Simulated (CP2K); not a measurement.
The system is AlPt.

```
Pt Al
1.0
     3.09155    0.00000    0.00000
     0.00000    3.09155    0.00000
     0.00000    0.00000    3.09155
Pt Al
1 1
Direct
  0.50000 0.50000 0.50000
  0.00000 0.00000 0.00000
```

Measurements of this composition are mostly on another form, of space group No. 198.

| Item | Value |
| --- | --- |
| Program | CP2K 2026.2 |
| Task | single point |
| Functional | PBE |
| Potentials or basis | POTENTIAL_UZH Pt GTH-PBE-q18, Al GTH-PBE-q3; TZVP-MOLOPT-PBE-GTH basis |
| Density cutoff | 6123 eV |
| k mesh | 9 × 9 × 9 |
| Occupations | fermi-dirac, width 0.05 eV |
| Spin | no spin polarisation |

On this cell: pressure -0.6 GPa; largest force zero by symmetry; band gap on the k mesh none (metal or under the smearing width).

The same run follows on a disturbed copy (atoms moved at random, drawn with an rms of 0.05 Å):

```
Pt Al
1.0
     3.09155    0.00000    0.00000
     0.00000    3.09155    0.00000
     0.00000    0.00000    3.09155
Pt Al
1 1
Direct
  0.50628 0.51970 0.49067
  0.99902 0.99472 0.00385
```

Q: What changes?

A: The energy (extrapolated to zero smearing) moves by +8.0 meV/atom; pressure -0.1 GPa; largest force 0.364 eV/Å; band gap on the k mesh none (metal or under the smearing width).

Forces in eV/Å, atoms in the order of the input:
```
Pt  -0.090 -0.312  0.165
Al   0.092  0.310 -0.167
```

Stress tensor (GPa, compression positive):
```
 0.03  0.23 -0.12
 0.23 -0.22 -0.41
-0.12 -0.41 -0.02
```

Caveats: the basis of atomic orbitals isn't converged, which shifts pressures, moduli and gaps.

Cost: of two timed runs behind this (PBE single point; inputs of 2 atoms), the shorter took 90 s of wall time and the longer 1.7 min, on one thread of AMD EPYC 7R43 (Zen 3) or Arm Neoverse V2. Launch command: `OMP_NUM_THREADS=1 cp2k.psmp -i alpt_scf.inp -o alpt_scf.out`. The hosts were shared with other jobs.
